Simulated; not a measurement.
A 5-atom cell of OH₃Br (R3m) from a materials database, relaxed with r2SCAN+rVV10: space group R3m (No. 160), trigonal; conventional cell a = 5.044 Å, c = 8.612 Å, 12.65 Å³ an atom. H is surrounded by 1 O at 1.01 Å and 1 Br at 2.09 Å; Br is surrounded by 3 H at 2.09 Å; O is surrounded by 3 H at 1.01 Å. The primitive cell holds 5 atoms in 63.24 Å³. The values are computed, spin-unpolarised, and not measurements.

Computed values: PBE gives a gap of 4.41 eV and PBE0 (25 % exact exchange) 6.39 eV; one over PBE's mean ε∞ is 0.353. HSE06 (4×4×4) gives a least gap of 5.67 eV, direct.

(1) What is the density?

(2) Taking the gap as linear in the share of unscreened exchange, estimate the gap of the hybrid whose share is 1/ε∞.

(3) At what wavelength does absorption set in by HSE06, excitons left aside?

## Answers

(1) The cell holds 3 H, 1 Br, 1 O: M = 3×1.008 + 1×79.904 + 1×15.999 = 98.93 u in V = 63.24 Å³. ρ = 1.66054 × M/V = 1.66054 × 98.93/63.24 = 2.598 g/cm³, for the static r2SCAN+rVV10 lattice.

(2) The slope is (6.39 − 4.41)/0.25 = 7.92 eV per unit share, so E_g ≈ 4.41 + 7.92 × 0.353 = 7.21 eV. The run with that share gives 7.22 eV (4×4×4 mesh), +0.01 eV from the straight line.

(3) λ = 1239.84 eV nm/E: 219 nm for the least gap. That lies in the ultraviolet, so by this gap the crystal is transparent to visible light.

Spin-orbit coupling is left out.

The meshes of the hybrids are coarse, so their gaps aren't converged to the digits shown.

Time and hardware: 8 timed runs behind this (inputs of 5 atoms) needed 2.9 to 63 s of wall time each (median 27 s), on 4 threads of Arm Neoverse V1. For example: PBE band structure, 3.2 s; PBE0 single point, 29 s; HSE06 single point, 31 s; r2SCAN+rVV10 relaxation, 63 s. Each time covers all that its run computed. The hosts were shared, so the times are rough. The program was a development build.
